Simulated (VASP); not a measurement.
# HfB (Fm-3m) in VASP: a series of runs

Runs on HfB. Level: PBE. Tasks: single point.

All numbers are computed with VASP 6.6.1; they aren't measurements. Logs are shortened: lines on timing, memory, paths and dates and some standing lists are left out, and cuts for length are marked.

**1. Starting point**

It takes space group Fm-3m (No. 225, cubic). Conventional cell: a = 4.620 Å, b = 4.620 Å, c = 4.620 Å, α = 90.00°, β = 90.00°, γ = 90.00°. Around Hf (site symmetry m-3m) lie 6 B at 2.31 Å. B (site symmetry m-3m) is surrounded by 6 Hf at 2.31 Å.

**2. Single point, PBE**

Contents of INCAR:

```
SYSTEM = HfB
  PREC = Normal
  ENCUT = 460
  EDIFF = 1E-4
  ISMEAR = 0
  SIGMA = 0.2
  LREAL = Auto
  LASPH = .TRUE.
  NELM = 100
  ALGO = Normal
  ISIF = 2
  LWAVE = .FALSE.
  LCHARG = .FALSE.
  GGA = PE
  ADDGRID = .FALSE.
```

Contents of KPOINTS:

```
Automatic mesh
0
G
  11 11 11
  0 0 0
```

Contents of POSCAR:

```
HfB
1.0
    0.0000000000      2.3100000000      2.3100000000
    2.3100000000      0.0000000000      2.3100000000
    2.3100000000      2.3100000000      0.0000000000
Hf B
1 1
Direct
    0.5000000000      0.5000000000      0.5000000000
    0.0000000000      0.0000000000      0.0000000000
```

Potentials or basis: VASP PAW PBE potentials, release 64 (Hf_pv, B_s).

On the command line:

```console
$ cat potpaw_PBE.64/Hf_pv/POTCAR potpaw_PBE.64/B_s/POTCAR > POTCAR
$ mpirun -np 1 vasp_std > vasp.out
```

OUTCAR:

```text
SYSTEM = HfB
   PREC = Normal
   ENCUT = 460
   EDIFF = 1E-4
   ISMEAR = 0
   LREAL = Auto
   LASPH = .TRUE.
   NELM = 100
   ISIF = 2
   GGA = PE

 Found     56 irreducible k-points:

 Following reciprocal coordinates:
            Coordinates               Weight
  0.000000  0.000000  0.000000      1.000000
  0.090909  0.000000  0.000000      8.000000
  0.181818  0.000000  0.000000      8.000000
  0.272727  0.000000  0.000000      8.000000
  0.363636  0.000000  0.000000      8.000000
  0.454545  0.000000  0.000000      8.000000
   k-points           NKPTS =     56   k-points in BZ     NKDIM =     56   number of bands    NBANDS=     10
   number of dos      NEDOS =    301   number of ions     NIONS =      2
   total plane-waves  NPLWV =   5832
   dimension x,y,z NGX =    18 NGY =   18 NGZ =   18
   dimension x,y,z NGXF=    36 NGYF=   36 NGZF=   36
   ions per type =               1   1
   NGX,Y,Z   is equivalent  to a cutoff of   9.16,  9.16,  9.16 a.u.
   NGXF,Y,Z  is equivalent  to a cutoff of  18.32, 18.32, 18.32 a.u.
 SYSTEM =  HfB
   PREC   = normal    normal or accurate (medium, high low for compatibility)
   ISTART =      0    job   : 0-new  1-cont  2-samecut
   ICHARG =      2    charge: 1-file 2-atom 10-const
   ISPIN  =      1    spin polarized calculation?
   LNONCOLLINEAR =      F non collinear calculations
   LSORBIT =      F    spin-orbit coupling
   LASPH  =      T    aspherical Exc in radial PAW
   ENCUT  =  460.0 eV  33.81 Ry    5.81 a.u.   5.71  5.71  5.71*2*pi/ulx,y,z
   NELM   =    100;   NELMIN=  2; NELMDL= -5     # of ELM steps
   EDIFF  = 0.1E-03   stopping-criterion for ELM
   LREAL  =      T    real-space projection
   EDIFFG = 0.1E-02   stopping-criterion for IOM
   NSW    =      0    number of steps for IOM
   IBRION =     -1    ionic relax: 0-MD 1-quasi-New 2-CG
   NFREE  =      0    steps in history (QN), initial steepest desc. (CG)
   ISIF   =      2    stress and relaxation
   ISYM   =      2    0-nonsym 1-usesym 2-fastsym
   POTIM  = 0.5000    time-step for ionic-motion
   TEBEG  =    0.0;   TEEND  =   0.0 temperature during run
   PSTRESS=    0.0 pullay stress
   NELECT =      13.0000    total number of electrons
   NUPDOWN=      -1.0000    fix difference up-down
   EMIN   =  10.00;   EMAX   =-10.00  energy-range for DOS
   EFERMI =   0.00;   METHOD = LEGACY
   ISMEAR =     0;   SIGMA  =   0.20  broadening in eV -4-tet -1-fermi 0-gaus
   EFERMI_NEDOS =   21; number of points for ismear=-14 and -15
   IALGO  =     38    algorithm
   IMIX   =      4    mixing-type and parameters
     AMIX     =   0.40;   BMIX     =  1.00
     AMIX_MAG =   1.60;   BMIX_MAG =  1.00
  volume/ion in A,a.u.               =      12.33        83.18
  Fermi-wavevector in a.u.,A,eV,Ry     =   1.322617  2.499383 23.800871  1.749315
  Thomas-Fermi vector in A             =   2.452285
   LORBIT       =      0    0 simple, 1 ext, 2 COOP (PROOUT), +10 PAW based schemes
   GGA     = PE    functional components
   LHFCALC =     F    Hartree Fock is set to
   AEXX    =    0.0000 exact exchange contribution
   IVDW    =     0    specifies the selected vdW correction
   LEPSILON=     F    determine dielectric tensor
   LRPA    =     F    only Hartree local field effects (RPA)
 non-spin polarized calculation
 Gauss-broadening in eV      SIGMA  =   0.20
  energy-cutoff  :      460.00
  volume of cell :       24.65
 maximum number of plane-waves:       564
   NGX = 11   NGY = 11   NGZ = 11

 number of electron      12.9999995 magnetization

 Free energy of the ion-electron system (eV)
  ---------------------------------------------------
  ext. energy  EPLUGINS =         0.00000000
  ---------------------------------------------------
  free energy    TOTEN  =       -17.15786564 eV

  energy without entropy =      -17.13530516  energy(sigma->0) =      -17.14658540

 E-fermi :   5.7700     XC(G=0): -12.2673

 val. band max:        5.7666005450   @ k =   0.2727   0.1818   0.0000
 cond. band min:       5.7766858149   @ k =   0.1818   0.0000   0.0000
 fundamental gap:      0.0100852699
 Fermi energy:         5.7700009776

 k-point     1 :       0.0000    0.0000    0.0000
  band No.  band energies     occupation
      1     -22.5672      2.00000
      2     -22.5672      2.00000
      3     -22.5672      2.00000
      4      -3.8449      2.00000
      5       7.9327      0.00000
      6       7.9327      0.00000
      7       7.9327      0.00000
      8       9.6868      0.00000
      9       9.6868      0.00000
     10       9.6868      0.00000

 k-point     2 :       0.0909    0.0000    0.0000
  band No.  band energies     occupation
      1     -22.6292      2.00000
      2     -22.5734      2.00000
      3     -22.5734      2.00000
      4      -3.6057      2.00000
      5       7.1479      0.00000
      6       7.6577      0.00000
      7       7.6577      0.00000
      8       8.6709      0.00000
      9       8.6709      0.00000
     10      10.0923      0.00000

 k-point     3 :       0.1818    0.0000    0.0000
  band No.  band energies     occupation
      1     -22.7921      2.00000
      2     -22.5902      2.00000
      3     -22.5902      2.00000
      4      -2.9290      2.00000
      5       5.7767      0.96230
      6       6.4975      0.00000
      7       6.4975      0.00000
      8       9.0838      0.00000
      9       9.0838      0.00000
     10      10.5630      0.00000

 k-point     4 :       0.2727    0.0000    0.0000
  band No.  band energies     occupation
      1     -22.9976      2.00000
      2     -22.6120      2.00000
      3     -22.6120      2.00000
      4      -1.9255      2.00000
      5       4.3930      2.00000
      6       5.4685      1.96697
      7       5.4685      1.96697
      8      10.0328      0.00000
      9      10.0328      0.00000
     10      11.0164      0.00000

 k-point     5 :       0.3636    0.0000    0.0000
  band No.  band energies     occupation
      1     -23.1794      2.00000
      2     -22.6318      2.00000
      3     -22.6318      2.00000
      4      -0.7487      2.00000
      5       3.1102      2.00000
      6       4.7609      2.00000
      7       4.7609      2.00000
      8      11.1898      0.00000
      9      11.1898      0.00000
     10      11.7258      0.00000

 k-point     6 :       0.4545    0.0000    0.0000
  band No.  band energies     occupation
      1     -23.2846      2.00000
      2     -22.6436      2.00000
      3     -22.6436      2.00000
      4       0.4023      2.00000
      5       1.9696      2.00000
      6       4.4027      2.00000
      7       4.4027      2.00000
      8      12.1229      0.00000
      9      12.1229      0.00000
     10      12.8536      0.00000

 [... further k-points ...]

------------------------ aborting loop because EDIFF is reached ----------------------------------------

  FORCE on cell =-STRESS in cart. coord.  units (eV):
  Direction    XX          YY          ZZ          XY          YZ          ZX
  --------------------------------------------------------------------------------------
  -------------------------------------------------------------------------------------
  Total        4.7196609      4.7196609      4.7196609      0.0000000      0.0000000     -0.0000000
  in kB      306.7294292    306.7294292    306.7294292      0.0000000      0.0000000     -0.0000000
  external PRESSURE =     306.7294292 kB  Pullay stress =       0.0000000 kB

 VOLUME and BASIS-vectors are now :
 -----------------------------------------------------------------------------
  energy-cutoff  :      460.00
  volume of cell :       24.65
      direct lattice vectors                 reciprocal lattice vectors
     0.000000000  2.310000000  2.310000000    -0.216450216  0.216450216  0.216450216
     2.310000000  0.000000000  2.310000000     0.216450216 -0.216450216  0.216450216
     2.310000000  2.310000000  0.000000000     0.216450216  0.216450216 -0.216450216

 POSITION                                       TOTAL-FORCE (eV/Angst)
 -----------------------------------------------------------------------------------
      2.31000      2.31000      2.31000        -0.000000     -0.000000     -0.000000
      0.00000      0.00000      0.00000         0.000000      0.000000      0.000000
 -----------------------------------------------------------------------------------
    total drift:                               -0.000000     -0.000000     -0.000000

  FREE ENERGIE OF THE ION-ELECTRON SYSTEM (eV)
  ---------------------------------------------------
  free  energy   TOTEN  =       -17.1578656424 eV

  energy  without entropy=      -17.1353051637  energy(sigma->0) =      -17.14658540
```

Wall time 5.1 s (1 thread of Intel Xeon 6975P-C (Granite Rapids), shared host); peak memory 0.12 GiB.

The run converged, but some of its settings lie outside the range that counts as converged, so its numbers aren't taken as properties of the crystal.

What came out:

```yaml
Free_energy: -17.1579 eV
Pressure: 30.7 GPa
Band_gap_on_the_k_mesh: none (metal or under the smearing width)
```

Caveat: the pressure on the cell as given is tens of GPa.

**3. Single point, PBE**

INCAR is that of step 2.

KPOINTS is that of step 2.

Contents of POSCAR:

```
HfB
1.0
    0.0000000000      2.3100000000      2.3100000000
    2.3100000000      0.0000000000      2.3100000000
    2.3100000000      2.3100000000      0.0000000000
Hf B
1 1
Direct
    0.5151560000      0.4972490000      0.5170180000
   -0.0078840000     -0.0130770000      0.0248910000
```

Potentials or basis: VASP PAW PBE potentials, release 64 (Hf_pv, B_s).

On the command line:

```console
$ cat potpaw_PBE.64/Hf_pv/POTCAR potpaw_PBE.64/B_s/POTCAR > POTCAR
$ mpirun -np 1 vasp_std > vasp.out
```

It took 47 s on 1 thread of Intel Xeon 6975P-C (Granite Rapids), shared host; peak memory 0.19 GiB.

The run converged, but some of its settings lie outside the range that counts as converged, so its numbers aren't taken as properties of the crystal.

Results:

* Free energy: -17.1165 eV
* Pressure: 31.2 GPa
* Largest force: 0.976 eV/Å
* Band gap on the k mesh: none (metal or under the smearing width)

**4. Single point, PBE**

Contents of INCAR:

```
SYSTEM = HfB
  PREC = Accurate
  ENCUT = 520
  EDIFF = 1E-7
  ISMEAR = 0
  SIGMA = 0.2
  LREAL = .FALSE.
  LASPH = .TRUE.
  NELM = 100
  ALGO = Normal
  ISIF = 2
  LWAVE = .FALSE.
  LCHARG = .FALSE.
  GGA = PE
  ADDGRID = .FALSE.
```

KPOINTS is that of step 3.

Contents of POSCAR:

```
HfB
1.0
    0.0000000000      2.3100000000      2.3100000000
    2.3100000000      0.0000000000      2.3100000000
    2.3100000000      2.3100000000      0.0000000000
Hf B
1 1
Direct
    0.5000000000      0.5000000000      0.5000000000
    0.0000000000      0.0000000000      0.0000000000
```

Potentials or basis: VASP PAW PBE potentials, release 64 (Hf_pv, B_s).

On the command line:

```console
$ cat potpaw_PBE.64/Hf_pv/POTCAR potpaw_PBE.64/B_s/POTCAR > POTCAR
$ mpirun -np 1 vasp_std > vasp.out
```

OUTCAR:

```text
SYSTEM = HfB
   PREC = Accurate
   ENCUT = 520
   EDIFF = 1E-7
   ISMEAR = 0
   LREAL = .FALSE.
   LASPH = .TRUE.
   NELM = 100
   ISIF = 2
   GGA = PE

 Found     56 irreducible k-points:

 Following reciprocal coordinates:
            Coordinates               Weight
  0.000000  0.000000  0.000000      1.000000
  0.090909  0.000000  0.000000      8.000000
  0.181818  0.000000  0.000000      8.000000
  0.272727  0.000000  0.000000      8.000000
  0.363636  0.000000  0.000000      8.000000
  0.454545  0.000000  0.000000      8.000000
   k-points           NKPTS =     56   k-points in BZ     NKDIM =     56   number of bands    NBANDS=     10
   number of dos      NEDOS =    301   number of ions     NIONS =      2
   total plane-waves  NPLWV =  13824
   dimension x,y,z NGX =    24 NGY =   24 NGZ =   24
   dimension x,y,z NGXF=    48 NGYF=   48 NGZF=   48
   ions per type =               1   1
   NGX,Y,Z   is equivalent  to a cutoff of  12.21, 12.21, 12.21 a.u.
   NGXF,Y,Z  is equivalent  to a cutoff of  24.43, 24.43, 24.43 a.u.
 SYSTEM =  HfB
   PREC   = accura    normal or accurate (medium, high low for compatibility)
   ISTART =      0    job   : 0-new  1-cont  2-samecut
   ICHARG =      2    charge: 1-file 2-atom 10-const
   ISPIN  =      1    spin polarized calculation?
   LNONCOLLINEAR =      F non collinear calculations
   LSORBIT =      F    spin-orbit coupling
   LASPH  =      T    aspherical Exc in radial PAW
[... 68 lines left out ...]
      9       9.6864      0.00000
     10       9.6864      0.00000
[... 53 lines left out ...]
 k-point     6 :       0.4545    0.0000    0.0000
  band No.  band energies     occupation
      1     -23.2863      2.00000
      2     -22.6453      2.00000
      3     -22.6453      2.00000
      4       0.4019      2.00000
      5       1.9692      2.00000
      6       4.4021      2.00000
      7       4.4021      2.00000
      8      12.1223      0.00000
      9      12.1223      0.00000
     10      12.8533      0.00000

 [... further k-points ...]

------------------------ aborting loop because EDIFF is reached ----------------------------------------

  FORCE on cell =-STRESS in cart. coord.  units (eV):
  Direction    XX          YY          ZZ          XY          YZ          ZX
  --------------------------------------------------------------------------------------
  -------------------------------------------------------------------------------------
  Total        4.7343102      4.7343102      4.7343102      0.0000000      0.0000000      0.0000000
  in kB      307.6814812    307.6814812    307.6814812      0.0000000      0.0000000      0.0000000
  external PRESSURE =     307.6814812 kB  Pullay stress =       0.0000000 kB

 VOLUME and BASIS-vectors are now :
 -----------------------------------------------------------------------------
  energy-cutoff  :      520.00
  volume of cell :       24.65
      direct lattice vectors                 reciprocal lattice vectors
     0.000000000  2.310000000  2.310000000    -0.216450216  0.216450216  0.216450216
     2.310000000  0.000000000  2.310000000     0.216450216 -0.216450216  0.216450216
     2.310000000  2.310000000  0.000000000     0.216450216  0.216450216 -0.216450216

 POSITION                                       TOTAL-FORCE (eV/Angst)
 -----------------------------------------------------------------------------------
      2.31000      2.31000      2.31000         0.000000      0.000000     -0.000000
      0.00000      0.00000      0.00000        -0.000000     -0.000000      0.000000
 -----------------------------------------------------------------------------------
    total drift:                                0.000000     -0.000000      0.000000

  FREE ENERGIE OF THE ION-ELECTRON SYSTEM (eV)
  ---------------------------------------------------
  free  energy   TOTEN  =       -17.1586447377 eV

  energy  without entropy=      -17.1360858064  energy(sigma->0) =      -17.14736527
```

OSZICAR:

```text
N       E                     dE             d eps       ncg     rms          rms(c)
DAV:   1     0.941081731962E+01    0.94108E+01   -0.74478E+03  1624   0.128E+03
DAV:   2    -0.178701387179E+02   -0.27281E+02   -0.25995E+02  1700   0.321E+02
DAV:   3    -0.188278191519E+02   -0.95768E+00   -0.88934E+00  1780   0.362E+01
DAV:   4    -0.188367500237E+02   -0.89309E-02   -0.89179E-02  1774   0.229E+00
DAV:   5    -0.188368138555E+02   -0.63832E-04   -0.63759E-04  1770   0.183E-01    0.664E+01
DAV:   6    -0.172292849627E+02    0.16075E+01   -0.53779E+00  1908   0.379E+01    0.424E+01
DAV:   7    -0.171873336054E+02    0.41951E-01   -0.93120E-01  1970   0.113E+01    0.946E+00
DAV:   8    -0.171586165264E+02    0.28717E-01   -0.13526E-01  1902   0.560E+00    0.715E-01
DAV:   9    -0.171586406091E+02   -0.24083E-04   -0.18271E-03  1648   0.444E-01    0.194E-01
DAV:  10    -0.171586452239E+02   -0.46147E-05   -0.49509E-05  1814   0.127E-01    0.116E-02
DAV:  11    -0.171586450384E+02    0.18553E-06   -0.80349E-07  1750   0.147E-02    0.131E-02
DAV:  12    -0.171586446979E+02    0.34042E-06   -0.49352E-07  1598   0.120E-02    0.164E-03
DAV:  13    -0.171586447377E+02   -0.39812E-07   -0.81296E-09   806   0.145E-03
   1 F= -.17158645E+02 E0= -.17147365E+02  d E =-.225589E-01
```

It took 5.1 s on 1 thread of Intel Xeon 6975P-C (Granite Rapids), shared host; peak memory 0.14 GiB.

These settings aren't checked as converged: the numbers below hold their error.

Results:

```
Free energy            : -17.1586 eV
Pressure               : 30.8 GPa
Band gap on the k mesh : none (metal or under the smearing width)
```

Caveat: the pressure on the cell as given is tens of GPa.

**5. Single point, PBE**

INCAR is that of step 4.

KPOINTS is that of step 4.

Contents of POSCAR:

```
HfB
1.0
    0.0000000000      2.3100000000      2.3100000000
    2.3100000000      0.0000000000      2.3100000000
    2.3100000000      2.3100000000      0.0000000000
Hf B
1 1
Direct
    0.5151560000      0.4972490000      0.5170180000
   -0.0078840000     -0.0130770000      0.0248910000
```

On the command line:

```console
$ cat potpaw_PBE.64/Hf_pv/POTCAR potpaw_PBE.64/B_s/POTCAR > POTCAR
$ mpirun -np 1 vasp_std > vasp.out
```

Run time: 44 s. Hardware: 1 thread of Intel Xeon 6975P-C (Granite Rapids), shared host; peak memory 0.31 GiB.

These settings aren't checked as converged: the numbers below hold their error.

Results:

- Free energy: -17.1174 eV
- Pressure: 31.3 GPa
- Largest force: 0.976 eV/Å
- Band gap on the k mesh: none (metal or under the smearing width)

**6. For comparison**

An earlier run on the cell as given: functional PBE; potentials or basis VASP PAW PBE potentials, release 64 (Hf_pv, B); cutoff 520 eV; k mesh 10 × 10 × 10; occupations fermi-dirac, width 0.05 eV; no spin polarisation.

- Pressure: 30.5 GPa
- Band gap on the k mesh: none (metal or under the smearing width)
